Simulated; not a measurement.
A 4-atom cell of SrGaSnH (P3m1) from a materials database, relaxed with r2SCAN, was run under altered settings. All numbers are computed, without spin polarisation but where a row says otherwise.

```yaml
crystal:
  lattice:
    - [4.44928, 0.00000, 0.00000]
    - [-2.22464, 3.85319, 0.00000]
    - [0.00000, 0.00000, 5.14963]
  atoms:
    - { symbol: Sr, position: [0.00000, 0.00000, 0.00210] }
    - { symbol: Ga, position: [0.66667, 0.33333, 0.59967] }
    - { symbol: Sn, position: [0.33333, 0.66667, 0.45513] }
    - { symbol: H, position: [0.66667, 0.33333, 0.93241] }
```

The base run's other keys:
```yaml
kpoints:
  mp_grid: { grid: [6, 6, 2] }
hamiltonian:
  xc: hse06
scf:
  occupations: { method: fixed }
  n_extra_bands: 5
```

It takes 16 iterations with 1763 plane waves at 420 eV and 14 k points, and leaves a mean stress of +0.22 GPa. The gap over this mesh is 0.912 eV. It ran on 4 threads of Arm Neoverse N1, with other jobs on the host.

Outcomes, with energy and stress as changes against the base:
```tsv
setting	outcome	ΔF (meV/atom)	Δ mean stress (GPa)	gap on the mesh (eV)	iterations	wall time
PBE hybrid, exx coeff 0.5, omega 0.3 1/Å	converged	–	-0.5	1.126	20	46 s
PBE hybrid, exx coeff 1.0, omega 0.5 1/Å	converged	–	-0.7	1.174	25	57 s
PBE hybrid, exx coeff 0.1, omega 0.3 1/Å	converged	–	+0.6	0.612	14	36 s
scf.occupations: gaussian 0.5	converged	-0.8	0.0	0.905	25	39 s
```
A dash marks a value that wasn't obtained or can't be compared. Stress is positive in compression. The base took 38 s. The base's mesh is coarse for a hybrid, so its own values aren't converged.

- PBE hybrid, exx coeff 0.5, omega 0.3 1/Å. That is 50 % exact exchange, screened with ω = 0.3 1/Å, against HSE06's 25 % screened at 0.208 1/Å. The mean stress moves by -0.5 GPa and the gap on the mesh by +0.215 eV (to 1.126). Totals of different functionals aren't comparable.
- PBE hybrid, exx coeff 1.0, omega 0.5 1/Å. That is 100 % exact exchange, screened with ω = 0.5 1/Å, against HSE06's 25 % screened at 0.208 1/Å. The mean stress moves by -0.7 GPa and the gap on the mesh by +0.262 eV (to 1.174). Totals of different functionals aren't comparable.
- PBE hybrid, exx coeff 0.1, omega 0.3 1/Å. That is 10 % exact exchange, screened with ω = 0.3 1/Å, against HSE06's 25 % screened at 0.208 1/Å. The mean stress moves by +0.6 GPa and the gap on the mesh by -0.300 eV (to 0.612). Totals of different functionals aren't comparable.
- scf.occupations: gaussian 0.5. The free energy moves by -0.8 meV an atom, the mean stress by 0.0 GPa and the gap on the mesh by -0.007 eV (to 0.905). The term −TS is -3.4 meV an atom. The width begins to be felt.

The runs are scalar-relativistic, without spin-orbit coupling.

The stress of a hybrid is loosely converged in these runs.

The meshes of the hybrids are coarse, so their gaps aren't converged to the digits shown.
